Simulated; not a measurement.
**NiS at several levels of theory**

One geometry, relaxed with PBE, and single points on it; plane waves with PAW potentials, scalar-relativistic unless the row names spin-orbit coupling. Collinear spin, which adds to the cost, in r2SCAN; no spin polarisation in PBE, PBEsol. Meshes are on the primitive cell of 4 atoms. Gaps are the least over mesh and band path; pressure is positive in compression. Smearing is Gaussian, 0.10 eV.

```
Ni S
1.0
     3.45051    0.00000    0.00000
    -1.72525    2.98823    0.00000
     0.00000    0.00000    5.18962
Ni S
2 2
Direct
  0.00000 0.00000 0.01250
  0.00000 0.00000 0.51250
  0.33333 0.66667 0.26250
  0.66667 0.33333 0.76250
```

| level | cutoff (eV) | k mesh | gap (eV) | pressure (GPa) | largest moment (μB) | rough cost with bands (core-min) |
| --- | --- | --- | --- | --- | --- | --- |
| PBE | 420 | 15×15×8 | 0 | 0.0 | 0.00 | 2 |

Task: What do r2SCAN, PBEsol give on the same cell?

Result:
```json
{"level": "r2SCAN", "cutoff (eV)": "500", "k mesh": "15×15×8", "gap (eV)": "0", "pressure (GPa)": "0.4", "largest moment (μB)": "0.70", "rough cost with bands (core-min)": "11"}
{"level": "PBEsol", "cutoff (eV)": "420", "k mesh": "15×15×8", "gap (eV)": "0", "pressure (GPa)": "-7.0", "largest moment (μB)": "0.00", "rough cost with bands (core-min)": "1.9"}
```

The state reached may not be the lowest one. The program reads another magnetic order as possibly lower. Moments started parallel, and an antiferromagnetic order may lie lower.

Hardware for the timed run behind this: one thread of Arm Neoverse N1. The host was shared, and the program was a development build.
